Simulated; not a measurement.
All numbers below come from an electronic-structure code, DFT PBE, scalar-relativistic, plane waves, PAW. All cells share a 420 eV cutoff and Γ-centred k meshes spaced at most about 0.3 Å⁻¹ (about 0.25 or finer for metals, 2π included). No spin polarisation.

These are static total energies at zero pressure.

Compare these two cells of Na3Sb, each relaxed at this level.

A.

```yaml
crystal:
  lattice:
    - [6.55541, 0.00000, 0.00000]
    - [-3.27771, 5.67715, 0.00000]
    - [0.00000, 0.00000, 6.87212]
  atoms:
    - { symbol: Na, position: [0.40609, 0.00000, 0.25000] }
    - { symbol: Na, position: [0.40609, 0.40609, 0.75000] }
    - { symbol: Na, position: [0.00000, 0.40609, 0.25000] }
    - { symbol: Na, position: [0.59391, 0.00000, 0.75000] }
    - { symbol: Na, position: [0.59391, 0.59391, 0.25000] }
    - { symbol: Na, position: [0.00000, 0.59391, 0.75000] }
    - { symbol: Sb, position: [0.00000, 0.00000, 0.00000] }
    - { symbol: Sb, position: [0.00000, 0.00000, 0.50000] }
```

B.

```yaml
crystal:
  lattice:
    - [-3.12441, 3.12441, 3.12441]
    - [3.12441, -3.12441, 3.12441]
    - [3.12441, 3.12441, -3.12441]
  atoms:
    - { symbol: Na, position: [0.00000, 0.50000, 0.50000] }
    - { symbol: Na, position: [0.50000, 0.00000, 0.50000] }
    - { symbol: Na, position: [0.50000, 0.50000, 0.00000] }
    - { symbol: Sb, position: [0.00000, 0.00000, 0.00000] }
```

Problem. Which form is favoured at zero pressure, and by what margin per atom?

Solution. B is lower, by 51 meV/atom. A has space group P6_3/mcm (No. 193), 32.0 Å³/atom and no gap on its mesh; B has space group Im-3m (No. 229), 30.5 Å³/atom and no gap. The denser one is the lower, and pressure would at first widen the difference. In A, Na has 2 Sb at 3.17 Å and 6 Na at 3.45–3.65 Å; Sb is surrounded by 6 Na at 3.17 Å and 2 Sb at 3.44 Å. In B, Na is surrounded by 2 Sb at 3.12 Å and 4 Na at 3.12 Å; around Sb lie 6 Na at 3.12 Å. Both come from invented guesses. The lowest form computed isn't among them: it has the Na3As type, space group P6_3/mmc (No. 194), 29.8 Å³/atom, is reached from a cell as deposited in COD and lies 238 meV/atom below the best shown.

Spin–orbit coupling, which can matter for Sb, is left out. Cells relaxed within their symmetry can be saddle points. Some candidate types were left out of the draw beforehand, so a known form may be missing.
